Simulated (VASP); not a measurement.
Write the native input for VASP 6.6.1 that does the following.

```
Task                   : single point
Functional             : PBEsol
Potentials or basis    : VASP PAW PBE potentials, release 64 (Si, C)
Cutoff                 : 450 eV
k mesh                 : 2 × 3 × 3
Occupations            : gaussian, width 0.03 eV
Spin                   : collinear spin, ferromagnetic start
Starting moments       : [0.0, 0.0, 0.0, 0.0, 0.0, 0.0, 0.0, 0.0, 0.0, 0.0, 0.0, 0.75, 0.75, 0.75, 0.0, 0.0, 0.0, 0.0, 0.0, 0.75, 0.0, 0.0, 0.0] μB
Dq                     : -1
Further INCAR settings : LREAL = Auto; ALGO = All; EDIFF = 1e-05; ISYM = 0; NELECT = 93.0
```

The structure of Si11C12 (a cell with a defect) lies in POSCAR:

```
Si11C12
1.0
    0.0000000000      6.5370000000      6.5370000000
    4.3580000000      0.0000000000      4.3580000000
    4.3580000000      4.3580000000      0.0000000000
Si C
11 12
Direct
    0.0000000000      0.0000000000      0.5000000000
    0.0000000000      0.5000000000      0.0000000000
    0.0000000000      0.5000000000      0.5000000000
    0.3333330000      0.0000000000      0.0000000000
    0.3333330000      0.0000000000      0.5000000000
    0.3333330000      0.5000000000      0.0000000000
    0.3333330000      0.5000000000      0.5000000000
    0.6666670000      0.0000000000      0.0000000000
    0.6666670000      0.0000000000      0.5000000000
    0.6666670000      0.5000000000      0.0000000000
    0.6666670000      0.5000000000      0.5000000000
    0.0833333333      0.1250000000      0.1250000000
    0.0833333333      0.1250000000      0.6250000000
    0.0833333333      0.6250000000      0.1250000000
    0.0833333333      0.6250000000      0.6250000000
    0.4166663333      0.1250000000      0.1250000000
    0.4166663333      0.1250000000      0.6250000000
    0.4166663333      0.6250000000      0.1250000000
    0.4166663333      0.6250000000      0.6250000000
    0.7500003333      0.1250000000      0.1250000000
    0.7500003333      0.1250000000      0.6250000000
    0.7500003333      0.6250000000      0.1250000000
    0.7500003333      0.6250000000      0.6250000000
```

One way to write it, as run:

INCAR

```
  PREC = Accurate
  ENCUT = 450
  EDIFF = 1E-5
  ISMEAR = 0
  SIGMA = 0.03
  LREAL = Auto
  LASPH = T
  NELM = 120
  ALGO = All
  ISIF = 2
  LWAVE = F
  LCHARG = F
  ISPIN = 2
  MAGMOM = 0 0 0 0 0 0 0 0 0 0 0 0.75 0.75 0.75 0 0 0 0 0 0.75 0 0 0
  LORBIT = 11
  GGA = PS
  NELECT = 93.0
  ISYM = 0
  KPAR = 4
```

KPOINTS

```
Automatic mesh
0
Gamma
  2 3 3
```

Potentials or basis: VASP PAW PBE potentials, release 64 (Si, C).

Launch:

```sh
$ cat potpaw_PBE.64/Si/POTCAR potpaw_PBE.64/C/POTCAR > POTCAR
$ mpirun -np 4 vasp_std > vasp.out
```

It gave:

```json
{"Largest force": "1.785 eV/Å", "Band gap on the k mesh": "none (metal or under the smearing width)", "Net moment": "1.04 μB per cell", "Site moments": "Si -0.00, +0.01, +0.00, -0.01; C +0.04, +0.08, +0.00, +0.03, +0.02, +0.26 μB", "Valence electrons inside the program's atomic spheres": "Si 1.69, 1.70; C 2.40, 2.54, 2.55, 2.41"}
```

Caveat: the k mesh is coarse (spacing up to 0.42 Å⁻¹), so the values aren't converged; the cell is charged against a uniform background, so pressure and absolute levels hang on convention; the PAW data sets were made with another functional, which shifts forces and pressure a little.

It took 2.4 min on 4 MPI ranks on Intel(R) Xeon(R) 6975P-C (Granite Rapids), on a shared host, peak memory 0.77 GiB a rank.
